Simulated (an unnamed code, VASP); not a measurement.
## Two plane-wave programs on SbPt

File INCAR:

```
SYSTEM = SbPt
PREC     = Accurate       ! precision mode
ENCUT    = 520            ! plane-wave cutoff, eV
EDIFF    = 1E-7           ! SCF threshold, eV
ISMEAR   = -1             ! smearing method
SIGMA    = 0.05           ! smearing width, eV
LREAL    = .FALSE.        ! projectors in reciprocal space
LASPH    = .TRUE.         ! aspherical terms in the spheres
NELM     = 80             ! most SCF steps
ALGO     = Normal         ! electronic algorithm
ISIF     = 2              ! what is computed and relaxed
LWAVE    = .FALSE.        ! write WAVECAR
LCHARG   = .TRUE.         ! write CHGCAR
GGA      = PS             ! functional
LELF     = .TRUE.         ! ELF
LVHAR    = .TRUE.       
NBANDS   = 23             ! bands
```

KPOINTS

```
regular mesh
0
G
  8 8 5
  0 0 0
```

File POSCAR:

```
SbPt
1.0
    4.1200000000      0.0000000000      0.0000000000
   -2.0600000000      3.5680246636      0.0000000000
    0.0000000000      0.0000000000      5.4700000000
Pt Sb
2 2
Direct
    0.0000000000      0.0000000000      0.5000000000
    0.0000000000      0.0000000000      0.0000000000
    0.6666666667      0.3333333333      0.7500000000
    0.3333333333      0.6666666667      0.2500000000
```

input.yaml

```yaml
crystal:
  lattice:
    - [4.12, 0.0, 0.0]
    - [-2.06, 3.5680246636, 0.0]
    - [0.0, 0.0, 5.47]
  atoms:
    - { symbol: Pt, position: [0.0, 0.0, 0.5] }
    - { symbol: Pt, position: [0.0, 0.0, 0.0] }
    - { symbol: Sb, position: [0.6666666667, 0.3333333333, 0.75] }
    - { symbol: Sb, position: [0.3333333333, 0.6666666667, 0.25] }
hamiltonian:
  xc: pbesol
  pseudopotentials: { kind: paw }
kpoints:
  mp_grid: { grid: [8, 8, 5] }
scf:
  occupations: { method: fermi_dirac, width: 0.05 }
output:
  forces: true
  stress: true
  eigenvalues: true
```

Alike in both runs: task single point; functional PBEsol; k mesh 8 × 8 × 5; occupations fermi-dirac, width 0.05 eV; no spin polarisation.

|  | VASP | unnamed code |
| --- | --- | --- |
| version | VASP 6.6.1 | unnamed code |
| potentials or method | VASP PAW PBE potentials, release 64 (Pt, Sb) | unnamed-code PAW |
| plane-wave cutoff (eV) | 520 | 420 |
| valence electrons in the cell | 30 | 66 |

|  | VASP | unnamed code | unnamed code less VASP |
| --- | --- | --- | --- |
| gap on the k mesh at the Fermi level (eV) | none | none | - |
| pressure (GPa) | 3.4 | 3.6 | +0.23 |
| largest component of the traceless stress (GPa) | 0.46 | 0.44 | -0.011 |

A gap of «none» marks a metal or a gap that the smearing closes. The two sets of potentials don't hold the same shells in valence.

Caveats: the PAW data sets were made with another functional, which shifts forces and pressure a little (VASP); the PAW data sets come from PBE, with cores solved anew for the run's functional, which leaves a small shift of forces and pressure (unnamed code). The runs have no spin-orbit coupling, so splittings on Pt, Sb are missing.

Run times:

|  | VASP | unnamed code |
| --- | --- | --- |
| wall time | not given | 2.6 s |
| run on | 1 core | 2 threads |
| processor | Intel Xeon Platinum 8375C (Ice Lake) | Arm Neoverse V1 |
| launch command | `mpirun -np 1 vasp_std > vasp.out` | `dft run input.yaml --threads 2 --pin off --max-ram 5632MiB --backend cpu --events-out ev --progress --plain --runs-dir out` |

Each run was timed once on a shared host, so it is rough. A run may also have computed things that aren't shown. The unnamed code was a development build. These times show the scale of the cost.
